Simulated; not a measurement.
## EuF2, relaxed from a CdCl2-type start to space group Fm-3m (read at 0.02 Å)

Method: PBE+U (U_eff = 6 eV on Eu 4f), scalar-relativistic; collinear spin; PAW, 420 eV, Γ-centred 8×8×8 mesh, 0.05 eV Gaussian smearing. The datasets are the program's generated set soft_2.

```
Eu F
1.0
     2.08734    1.20513    3.41354
    -2.08734    1.20513    3.41354
     0.00000   -2.41026    3.41354
Eu F
1 2
Direct
  0.00000 0.00000 0.00000
  0.24989 0.24989 0.24989
  0.75011 0.75011 0.75011
```

The start was a prototype's sites filled with these elements; the Crystallography Open Database holds the compound in this structure.

```json
{
  "Space group": "Fm-3m (No. 225) at a tolerance of 0.01 Å",
  "Volume": "17.17 Å³/atom",
  "Magnetic state": "ferromagnetic",
  "Site spin moments": "Eu 6.79 μB",
  "Spin moment of the cell": "7.00 μB",
  "Bader charges": "Eu 1.67; F -0.84 e",
  "f electrons (orthogonalised atomic orbitals)": "Eu 7.02",
  "Bulk modulus (Birch–Murnaghan)": "66 GPa",
  "Pressure derivative B0′": "4.7",
  "Elastically stable": "yes"
}
```

Question: What does PBE+U give for the band gap?

Answer: 2.54 eV.

Question: What does PBE+U give for the Poisson's ratio?

Answer: 0.30.

Within 0.6 eV of the edges the projected states are 98 % Eu 4f at the top of the valence band and 81 % Eu 6s at the bottom of the conduction band. 

Formal charges Eu²⁺, F⁻ leave Eu²⁺ with an open 4f⁷ shell. A part-filled shell gives a gap only if something splits it: here on each such atom exchange fills one spin channel and leaves the other empty, so the half-filled shell acts almost as a closed one, and the gap is 2.54 eV.

**What was measured.** A cell as deposited of cubic EuF2 (space group Fm-3m), temperature not stated, from the Crystallography Open Database (1963), has a = 5.796 Å and 16.23 Å³/atom.

**Comparison.** The computed cell (5.907 Å, 17.17 Å³/atom) differs from the database's by +5.8 % in volume, about +1.9 % in length. PBE tends to overestimate volumes, and a Hubbard U, which takes the open shell out of the bonding, usually adds to that.

For elements this heavy, spin–orbit coupling would shift levels and gaps; it isn't included here. The run wasn't fully tested for a lower electronic state. Site moments are of spin, integrated over atomic spheres. The moments were started parallel, and the real magnetic order may be another.

Time and hardware: 9 of the runs behind this (inputs of 3 atoms) needed 15 s to 2.9 min of wall time each (median 17 s), on 2 threads of Arm Neoverse V1. Among them: PBE+U fixed-volume relaxation (7 runs), 15 to 18 s each; PBE+U elastic-constant run, 2.9 min. Launch command: `dft run input.yaml --threads 2 --pin off --max-ram 2662MiB --backend cpu --events-out ev --progress --plain --runs-dir out`. The times give a sense of scale, and aren't a controlled comparison. The hosts were shared, and the program was a development build.
